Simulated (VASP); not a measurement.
MgO2, 3 atoms in the cell. The typed cell holds 3 atoms: a = 3.955 Å, b = 3.955 Å, c = 3.955 Å, α = 47.88°, β = 47.88°, γ = 47.88°. The cell comes from a database or a generator and needn't be the stable form of this composition. The cell isn't the ideal one: atoms moved at random, drawn with an rms of 0.05 Å.

- Program: VASP 6.6.1
- Task: single point
- Functional: PBE
- Potentials or basis: VASP PAW PBE potentials, release 64 (Mg, O)
- Cutoff: 520 eV
- k mesh: 10 × 10 × 10
- Occupations: fermi-dirac, width 0.05 eV
- Spin: no spin polarisation
- Further INCAR settings: ALGO = Normal; EDIFF = 1e-07; NBANDS = 14

Potentials or basis: VASP PAW PBE potentials, release 64 (Mg, O).

The run is started by

```console
$ cat potpaw_PBE.64/Mg/POTCAR potpaw_PBE.64/O/POTCAR > POTCAR
$ mpirun -np 1 vasp_std > vasp.out
```

Hardware: 1 thread of AMD EPYC 7R43 64-Core Processor (Zen 3), with other jobs on the host.

Q: Estimate the wall time of this run.

A: Run time: 6.3 min on 1 thread of AMD EPYC 7R43 64-Core Processor (Zen 3), on a shared host, peak memory 0.3 GiB. Counts: scf iterations 14, k points 504.
